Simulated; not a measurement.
Runs of the program on SiC (Moissanite 3C). It takes space group F-43m (No. 216, cubic). Conventional cell: a = 4.358 Å, b = 4.358 Å, c = 4.358 Å, α = 90.00°, β = 90.00°, γ = 90.00°. Around Si (site symmetry -43m) lie 4 C at 1.89 Å. C (site symmetry -43m) has 4 Si at 1.89 Å as nearest neighbours.

| level | cell | target pressure (GPa) | gap on the mesh (eV) | pressure (GPa) |
| --- | --- | --- | --- | --- |
| PBE | relaxed to 10 GPa | 10 | 1.33 | 10.0 |
| LDA | relaxed | - | 1.30 | 0.0 |
| PBE | relaxed to 2 GPa | 2 | (a) | 2.0 |
| PBE | relaxed to 20 GPa | 20 | 1.30 | 20.0 |
| PBE | relaxed to 5 GPa | 5 | 1.35 | 5.0 |

Alike in all rows: task relaxation of cell and atoms; potentials or basis built-in PAW; no spin polarisation; k mesh 10 × 10 × 10; cutoff (eV) 420; smearing fermi-dirac 0.05 eV.

Fill in the values left out.

(a) 1.36.

Caveats: the plane-wave basis is chosen anew once the cell has moved, so the energies of steps on either side of that aren't comparable; the PAW data sets come from PBE, with cores solved anew for the run's functional, which leaves a small shift of forces and pressure (some runs).

A k mesh can miss the band edges.

Wall times with 2 atoms in the input: PBE cell relaxation (4 runs), 2.3 to 4.1 s each; LDA cell relaxation, 3.8 s. They ran on 2 threads of Arm Neoverse V2. The times give a sense of scale, and aren't a controlled comparison. The hosts were shared with other jobs. The program was a development build.
